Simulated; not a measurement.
Runs of the program on MnGe. Symmetry: P2_13, No. 198, cubic system. The conventional cell has a = 4.725 Å, b = 4.725 Å, c = 4.725 Å, α = 90.00°, β = 90.00°, γ = 90.00°. Around Ge (site symmetry 3) lie 7 Mn at 2.41 to 2.65 Å. Mn (site symmetry 3) is surrounded by 7 Ge at 2.41 to 2.65 Å. The cell is a database's computed one.

```csv
spin,gap on the mesh (eV),pressure (GPa),moment (μB),largest force (eV/Å)
"collinear, random start",none,2.9,7.77,0.09
off,none,(a),-,0.28
"collinear, ferromagnetic start",none,2.9,7.77,0.09
"collinear, ferrimagnetic start",none,2.9,7.77,0.09
```

Alike in all rows: task single point; level PBE; potentials or basis built-in PAW; cell as given; k mesh 6 × 6 × 6; cutoff (eV) 420; smearing fermi-dirac 0.05 eV.

Problem. Fill in the values left out.

Solution. (a) -5.7.

Caveats: the starting moments weren't kept (some runs).

A k mesh can miss the band edges, and the runs leave out spin-orbit coupling on Ge.

A gap of «none» marks a metal or a gap under the smearing width.

Run times: 4 timed runs behind this (PBE single point; inputs of 8 atoms) took 6 s to 3.2 min of wall time each, on 4 threads of Arm Neoverse V2. The hosts were shared with other jobs. The program was a development build.
